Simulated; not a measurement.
# All-electron card of TlCrS$_{2}$

```
Cr Tl S
1.0
     1.76900    1.02133    7.30667
    -1.76900    1.02133    7.30667
     0.00000   -2.04267    7.30667
Cr Tl S
1 1 2
Direct
  0.00000 0.00000 0.00000
  0.83330 0.83330 0.83330
  0.61000 0.61000 0.61000
  0.39000 0.39000 0.39000
```

Atoms are numbered in the order listed.

The cell is COD entry 1530653, as deposited and not checked against the literature; nothing was relaxed.

The magnetic state is the one reached from the start moments; no search over orders was made, so it needn't be the ground state.

Spin–orbit coupling is left out, though it moves levels of the heavy atoms by tenths of an eV or more.

All numbers are computed: DFT, PBE, all-electron LAPW, scalar-relativistic; DFT, PBE, PAW with the program's default frozen-core files, scalar-relativistic; DFT, PBE, all-electron PAW with datasets made for the crystal, scalar-relativistic.

For LAPW: a Γ-centred 12×12×12 k mesh, Fermi–Dirac smearing of 0.05 eV, basis error target 1 meV/atom, spin-polarised from start moments Cr1 3 μB. PAW takes a cutoff of 420 eV at this cell. The crystal-made all-electron datasets (AE datasets) take a cutoff of 280 eV at this cell. The runs share mesh, smearing and spin set-up. Values come from LAPW unless marked.

| Item | Value |
| --- | --- |
| Pressure at this cell | 4.18 GPa |
| Band gap | none at this level of theory (metallic, semimetallic, or a small gap that the functional closes) |
| Largest force | 0.336 eV/Å on S3 |
| Moment of the cell | 2.98 μB |
| Moments in the spheres | Cr1 2.88, Tl2 0.01, S3 -0.04, S4 -0.03 μB |
| Density of states at the Fermi level (0.2 eV bin) | 0.31 states/eV per cell |
| Löwdin charges (with 0.16 e of the cell spilling out of the atomic basis, so their sizes and signs hang on that basis) | Cr1 0.68, Tl2 0.16, S3 -0.34, S4 -0.35 e |
| Bader charges (from the PAW run) | Cr1 +1.29, Tl2 +0.53, S3 -0.91, S4 -0.91 e |
| Contact hyperfine fields (crystal-made datasets) | Cr1 -3.2, Tl2 -6.3, S3 -0.9, S4 -0.7 T, core polarisation included, positive along the moment of the spin-up electrons |
| Volume per atom | 19.80 Å³ |

Cost: 3 timed runs behind this (inputs of 4 atoms) needed 1.9 to 12 min of wall time each, on one thread (processor not recorded). The program was a development build.
